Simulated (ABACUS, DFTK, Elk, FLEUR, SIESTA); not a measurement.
**CaO: energy against volume and a worked fit**

It takes space group Fm-3m (No. 225, cubic). The conventional cell has a = 4.807 Å, b = 4.807 Å, c = 4.807 Å, α = 90.00°, β = 90.00°, γ = 90.00°. Ca (site symmetry m-3m) has 6 O at 2.40 Å as nearest neighbours. Around O (site symmetry m-3m) lie 6 Ca at 2.40 Å.

The cell is a database's computed one, not the measured one.

The cell was scaled at fixed shape and fractions and run with SIESTA, files PseudoDojo sr-pbesol-0.4.1-standard, DZP (energy shift 0.003 Ry; two zetas on semicore shells; d shell added on Ca); PBEsol, k mesh 10 × 10 × 10 on the cell of 2 atoms, fermi-dirac occupations of 0.05 eV, no spin polarisation, no spin-orbit coupling. Energies are those that the program minimises, any entropy of the smearing included.

| V (Å³/atom) | energy over the lowest row (meV/atom) |
| --- | --- |
| 13.0524 | 8.84 |
| 13.3301 | 2.12 |
| 13.6078 | 0.00 |
| 13.8855 | ? |
| 14.1632 | 7.95 |
| 14.4410 | 17.23 |
| 14.7187 | 29.48 |

Task: Fit the third-order Birch-Murnaghan form, give V0, B0 and B′, and predict the energy left open.

Result: With y = (V0/V)^(2/3), E = E0 + (9 V0 B0/16) [(y - 1)³ B′ + (y - 1)² (6 - 4y)]. Least squares through the rows shown give V0 = 13.6027 Å³/atom, E0 = 0.01 meV, B0 = 118.4 GPa (1 eV/Å³ = 160.218 GPa) and B′ = 4.23, with a largest miss of 0.02 meV. At V = 13.8855 the form with these constants gives 2.11 meV; the run gave 2.11 meV an atom. Other set-ups at this level, from all their volumes (Å³/atom, GPa): ABACUS, PseudoDojo NC SR 0.4.1 PBEsol standard, plane waves: V0 13.509, B0 115.6; DFTK, PseudoDojo SR PBEsol 0.4.1 standard (PBEsol): V0 13.509, B0 115.6; Elk, all-electron APW+lo, large basis: V0 13.539, B0 115.3; FLEUR, all-electron, FLAPW: V0 13.539, B0 115.7. Measured volume: 13.91 Å³/atom (a printed reference work), so the fit lies -2.2 % from it. The runs are for a static lattice.

Wall-clock times with 2 atoms in the input, where recorded: PBEsol equation of state in SIESTA, 6.3 min on one thread. The times give a sense of scale. The hosts were shared with other jobs, which can slow a run.
